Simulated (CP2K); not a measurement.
InP:

```
CELL_PARAMETERS angstrom
4.16811 0.00000 0.00000
-2.08406 3.60969 0.00000
0.00000 0.00000 6.83999
ATOMIC_POSITIONS crystal
In 0.33333 0.66667 0.00020
In 0.66667 0.33333 0.50020
P 0.33333 0.66667 0.37480
P 0.66667 0.33333 0.87480
```

Measurements of this composition are mostly on another form, of space group No. 216.

Base run:

* Program: CP2K 2026.2
* Functional: PBE
* Potentials or basis: GTH_POTENTIALS In GTH-PBE-q13, P GTH-PBE-q5; DZVP-MOLOPT-SR-GTH basis
* Density cutoff: 6123 eV
* k mesh: 7 × 7 × 4
* Occupations: fermi-dirac, width 0.05 eV
* Spin: no spin polarisation

Its results: band gap on the k mesh 0.62 eV, direct; pressure 2.2 GPa; largest force 0.004 eV/Å.

**Question.** The run is repeated on the same cell with these changes: functional from PBE to r2SCAN; density cutoff from 6123 eV to 9184 eV; cutoff of the grids from 450 Ry to 675 Ry. What comes out?

**Answer.** Band gap on the k mesh 0.71 eV, direct; pressure -0.5 GPa; largest force 0.004 eV/Å.

Caveats: spin-orbit coupling is left out, which moves the levels of the heavy elements; the basis of atomic orbitals isn't converged, which shifts pressures, moduli and gaps; the potentials were made for another functional, which shifts forces and pressure (some runs).

Run times: of two timed runs behind this (inputs of 4 atoms), the shorter needed 41 s of wall time and the longer 2.6 min, on one thread of Arm Neoverse V1 or Arm Neoverse V2. Among them: r2SCAN band structure, 2.6 min. Launch command of the longer: `OMP_NUM_THREADS=1 cp2k.psmp -i inp_bands.inp -o inp_bands.out`. The hosts were shared with other jobs, which can slow a run.
